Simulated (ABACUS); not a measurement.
# VRu under changes of volume

One of the cells (13.365 Å³/atom); the others are scaled copies at fixed shape and fractional positions:

```
Ru V
1.0
     2.99000    0.00000    0.00000
     0.00000    2.99000    0.00000
     0.00000    0.00000    2.99000
Ru V
1 1
Direct
  0.00000 0.00000 0.00000
  0.50000 0.50000 0.50000
```

| Quantity | Value |
| --- | --- |
| Program | ABACUS 3.10.1 |
| Functional | PBE |
| Potentials or basis | PseudoDojo NC SR 0.4.1 PBE standard |
| Cutoff | 1143 eV |
| Density cutoff | 4572 eV |
| Basis | plane waves |
| k mesh | 9 × 9 × 9 |
| Occupations | fermi-dirac, width 0.05 eV |
| Spin | collinear spin, ferromagnetic start |
| Starting moments | [1.0, 2.0] μB |

```csv
volume (Å³/atom),energy over the lowest point (meV/atom),pressure (GPa),moment (μB per cell)
12.564,75.56,23.7,0.45
12.831,41.61,16.9,0.55
13.098,18.29,10.8,0.63
13.365,4.70,5.3,0.68
13.633,0.00,0.3,0.71
13.900,3.26,-4.2,0.74
14.167,?,?,?
```

Question: What does the run at 14.167 Å³/atom give?

Answer: Energy over the lowest point 13.65 meV/atom; pressure -8.3 GPa; moment 0.76 μB per cell.

Worked out: A Birch-Murnaghan fit of order 3 (a polynomial in V^(-2/3)) to the other rows has its minimum at 13.65 Å³/atom with B0 = V·E''(V) = 244 GPa and B' = 3.8. It gives 13.87 meV/atom at 14.167 Å³/atom, against the run's 13.65, and -dE/dV = -8.4 GPa, against -8.3. A parabola through the other rows of the moment, of slope -0.046 μB per Å³/atom there, extrapolates to 0.73 μB, against the run's 0.76.

Energies are extrapolated to zero smearing.

Cost: 7 timed runs behind this (PBE equation of state; inputs of 2 atoms) took 16 to 23 s of wall time each (median 18 s), on 4 MPI ranks of Intel Xeon Platinum 8488C (Sapphire Rapids). Launch command: `OMP_NUM_THREADS=1 mpirun -np 4 abacus > log`. The hosts were shared with other jobs, which can slow a run.
